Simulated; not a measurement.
# Epitaxial strain in NbRu$_{3}$: moduli and critical thickness

Method: DFT PBEsol, scalar-relativistic, plane waves, PAW. Run with 420 eV cutoff, 14×14×14 k-mesh, Gaussian smearing of 0.10 eV, no spin polarisation.

Reference structure (relaxed):

```
CELL_PARAMETERS angstrom
3.85113 0.00000 0.00000
0.00000 3.85113 0.00000
0.00000 0.00000 3.85113
ATOMIC_POSITIONS crystal
Nb 0.00000 0.00000 0.00000
Ru 0.00000 0.50000 0.50000
Ru 0.50000 0.00000 0.50000
Ru 0.50000 0.50000 0.00000
```

The a-b plane is strained alike in both directions, as on a substrate, while c and the atoms relax within the symmetry that the strain leaves. Stress is positive in compression; energies are free energies at the smearing used, per atom. In a metal the modulus and the response of c depend on the k mesh and the smearing, and in simple metals such as Al they can be off by tens of per cent.

```
strain (%) c (Å)  σ in plane (GPa)  ΔE (meV/atom)
      -6.0  4.1338             30.01         146.74
      -4.0  4.0398             17.65          61.80
      -2.0  3.9387              8.66          15.22
      +0.0  3.8511              0.05           0.00
      +2.0  3.7681             -7.25          13.16
      +4.0  3.6779            -12.32          48.54
      +6.0  3.5911            -16.64          99.95
```

Question: Get the biaxial modulus twice, from the stresses and from the energies of the innermost pair.

Answer: From stress: M = −Δσ/Δε = (8.66 − (-7.25)) / 0.040 = 398 GPa. Two in-plane directions each store σε/2, so the energy density is Mε²: M = (mean ΔE)/(V ε²) = 14.19 meV / (14.279 Å³ × 0.020²) × 0.16022 GPa Å³/meV = 398 GPa. The two agree.

Question: How well does Mε², with M from the stresses, predict the outermost points?

Answer: 127.6 meV predicted against 146.7 computed at -6.0 %; 127.6 meV predicted against 99.9 computed at +6.0 %. Compression costs more than stretching, the usual sign of bonds that stiffen as they shorten.

Question: How does c respond, and up to what thickness can a film with 1 % or 2 % misfit stay coherent on a thick substrate?

Answer: c answers with ε_c = −1.11 ε. In an isotropic solid that ratio is 2ν/(1 − ν), so ν = r/(2 + r) = 0.36. A film of thickness h stores Mε²h per area, 39.8 mJ/m² per nm at 1 %. The Matthews–Blakeslee balance for pure edge misfit dislocations, h = b/(8πf(1 + ν)) × (ln(h/b) + 1), with b taken as the in-plane vector a = 3.85 Å, solved by iteration, gives 3.7 nm at f = 1 % and 1.2 nm at 2 %. This is an isotropic estimate in which the moduli cancel; the real Burgers vector, glide system, anisotropy and slow kinetics can shift it by a factor of a few, mostly upward.

Wall times with 4 atoms in the input, where recorded: PBEsol single point, 12 s; PBEsol cell relaxation (6 runs), 2.9 to 4 min each. They ran on one thread of Arm Neoverse V1. Launch command: `dft run input.yaml --threads 1 --pin off --max-ram 2560MiB --backend cpu --events-out ev --progress --plain --runs-dir out`. The times give a sense of scale, and aren't a controlled comparison. The hosts were shared with other jobs. The program was a development build.
